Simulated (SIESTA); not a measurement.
SiRu under changes of volume

One of the cells (12.647 Å³/atom); the others are scaled copies at fixed shape and fractional positions:

```
CELL_PARAMETERS angstrom
2.93544 0.00000 0.00000
0.00000 2.93544 0.00000
0.00000 0.00000 2.93544
ATOMIC_POSITIONS crystal
Ru 0.00000 0.00000 0.00000
Si 0.50000 0.50000 0.50000
```

The cell comes from a database or a generator and needn't be the stable form of this composition.

- Program: SIESTA 5.4.2
- Functional: PBEsol
- Potentials or basis: PseudoDojo 0.4 standard (PBEsol files)
- Basis: DZP (energy shift 0.003 Ry; two zetas on semicore shells)
- Grid cutoff: 800 Ry
- Energy shift: 0.003 Ry
- k mesh: 9 × 9 × 9
- Occupations: fermi-dirac, width 0.05 eV
- Spin: no spin polarisation

```tsv
volume (Å³/atom)	energy over the lowest point (meV/atom)	pressure (GPa)
11.655	?	?
11.903	20.27	13.6
12.151	4.34	7.2
12.647	0.00	-4.0
12.895	9.79	-8.7
13.143	26.59	-12.9
```

Problem. What does the run at 11.655 Å³/atom give?

Solution. Energy over the lowest point 46.76 meV/atom; pressure 20.9 GPa.

Worked out: A Birch-Murnaghan fit of order 3 (a polynomial in V^(-2/3)) to the other rows has its minimum at 12.46 Å³/atom with B0 = V·E''(V) = 270 GPa and B' = 4.1. It gives 46.69 meV/atom at 11.655 Å³/atom, against the run's 46.76, and -dE/dV = 20.7 GPa, against 20.9.

Energies are extrapolated to zero smearing.

Caveats: the basis of atomic orbitals isn't converged, which shifts pressures, moduli and gaps.

Run times: 6 timed runs behind this (PBEsol single point; inputs of 2 atoms) took 69 to 80 s of wall time each (median 76 s), on one thread of Arm Neoverse V2. Launch command of the longest: `siesta < SiRu.fdf > SiRu.out 2>&1`. The hosts were shared with other jobs.
